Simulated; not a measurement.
## ThP under changes of volume

One of the cells (25.187 Å³/atom); the others are scaled copies at fixed shape and fractional positions:

```
Th P
1.0
     0.00000    2.93129    2.93129
     2.93129    0.00000    2.93129
     2.93129    2.93129    0.00000
Th P
1 1
Direct
  0.50000 0.50000 0.50000
  0.00000 0.00000 0.00000
```

| Quantity | Value |
| --- | --- |
| Program | unnamed code |
| Functional | exchange-only PBE |
| Potentials or basis | built-in PAW |
| Cutoff | 420 eV (not typed: the program's choice for these potentials) |
| k mesh | 8 × 8 × 8 |
| Occupations | methfessel-paxton, width 0.1 eV |
| Spin | no spin polarisation |

| volume (Å³/atom) | energy over the lowest point (meV/atom) | pressure (GPa) |
| --- | --- | --- |
| 23.705 | 219.22 | 21.7 |
| 24.199 | 157.56 | 18.4 |
| 24.693 | 105.67 | 15.4 |
| 25.187 | 62.64 | 12.6 |
| 25.681 | ? | ? |
| 26.175 | 0.00 | 7.9 |

Problem. What does the run at 25.681 Å³/atom give?

Solution. Energy over the lowest point 27.66 meV/atom; pressure 10.1 GPa.

Worked out: A Birch-Murnaghan fit of order 3 (a polynomial in V^(-2/3)) to the other rows has no minimum within the range. It gives 27.66 meV/atom at 25.681 Å³/atom, against the run's 27.66, and -dE/dV = 10.1 GPa, against 10.1.

Energies are extrapolated to zero smearing.

Caveats: the PAW data sets come from PBE, with cores solved anew for the run's functional, which leaves a small shift of forces and pressure.

Cost: 6 timed runs behind this (inputs of 2 atoms) took 0.97 to 1.3 s of wall time each (median 1.1 s), on 2 threads of Arm Neoverse V1. Launch command: `dft run input.yaml --threads 2 --pin off --max-ram 5120MiB --backend cpu --events-out ev --progress --plain --runs-dir out`. The hosts were shared, and the program was a development build.
